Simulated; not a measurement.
Runs of the program on SnAs. Symmetry: Fm-3m, No. 225, cubic system. Conventional cell: a = 5.681 Å, b = 5.681 Å, c = 5.681 Å, α = 90.00°, β = 90.00°, γ = 90.00°. Sn (site symmetry m-3m) has 6 As at 2.84 Å as nearest neighbours. As (site symmetry m-3m) has 6 Sn at 2.84 Å as nearest neighbours.

```tsv
task	level	spin	cell	k mesh	points for each segment of the path	gap on the mesh (eV)	pressure (GPa)	relaxed volume (Å³/atom)
band structure	revPBE	off	as given	8 × 8 × 8	14	none	6.1	-
band structure	RPBE	off	as given	8 × 8 × 8	14	none	(a)	-
band structure	PBEsol	SOC, no magnetisation	as given	6 × 6 × 6	14	none	(b)	-
relaxation of cell and atoms	LDA	off	relaxed	8 × 8 × 8	-	none	0.0	22.81
relaxation of cell and atoms	PBEsol	off	relaxed	8 × 8 × 8	-	-	0.0	23.36
```

Alike in all rows: potentials or basis built-in PAW; cutoff (eV) 420; smearing fermi-dirac 0.05 eV.

Task: Fill in the values left out.

Result: (a) 6.6; (b) 1.1.

Caveats: the PAW data sets come from PBE, with cores solved anew for the run's functional, which leaves a small shift of forces and pressure; spin-orbit coupling is left out, which moves the levels of the heavy elements (some runs); the plane-wave basis is chosen anew once the cell has moved, so the energies of steps on either side of that aren't comparable (some runs).

A k mesh can miss the band edges, and rows without SOC leave out spin-orbit coupling on As, Sn.

A gap of «none» marks a metal or a gap under the smearing width.

Wall-clock times with 2 atoms in the input: revPBE band structure, 2.3 s; RPBE band structure, 2.4 s; PBEsol cell relaxation, 3.1 s; LDA cell relaxation, 3.2 s; PBEsol band structure with spin-orbit coupling, 24 s. They ran on 2 threads of Arm Neoverse V1. This isn't a like-for-like benchmark. The hosts were shared, so the times are rough. The program was a development build.
